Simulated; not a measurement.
Mg2Ge: equation of state with PBE

Crystal: Mg2Ge.

```
Ge Mg
1.0
     4.73686    0.00000    0.00000
    -2.36843    4.10224    0.00000
     0.00000    0.00000    6.09887
Ge Mg
2 4
Direct
  0.33333 0.66667 0.25000
  0.66667 0.33333 0.75000
  0.33333 0.66667 0.75000
  0.66667 0.33333 0.25000
  0.00000 0.00000 0.50000
  0.00000 0.00000 0.00000
```

The cell comes from a database or a generator and needn't be the stable form of this composition.

| Quantity | Value |
| --- | --- |
| Program | unnamed code |
| Task | equation of state |
| Functional | PBE |
| Potentials or basis | built-in PAW |
| Cutoff | 420 eV |
| Density cutoff | 1680 eV |
| k mesh | 7 × 7 × 5 |
| Occupations | fermi-dirac, width 0.05 eV |
| Spin | no spin polarisation |

* Equilibrium volume: 19.78 Å³/atom
* Bulk modulus at fixed shape and positions: 49 GPa
* Pressure derivative of the bulk modulus: 4.4

Energy against volume, from the lowest point:
```
volume (Å³/atom)  energy (meV/atom)
          18.567              12.87
          18.962               5.65
          19.357               1.46
          19.752               0.00
          20.147               0.98
          20.542               4.16
          20.937               9.30
```

All runs of the series together: 15 s on 2 threads of Intel(R) Xeon(R) Platinum 8488C (Sapphire Rapids), with other jobs on the host.

Caveat: the cell was scaled at fixed shape and fractional positions, which overstates the stiffness of a crystal with free parameters, most of all of layers and chains.
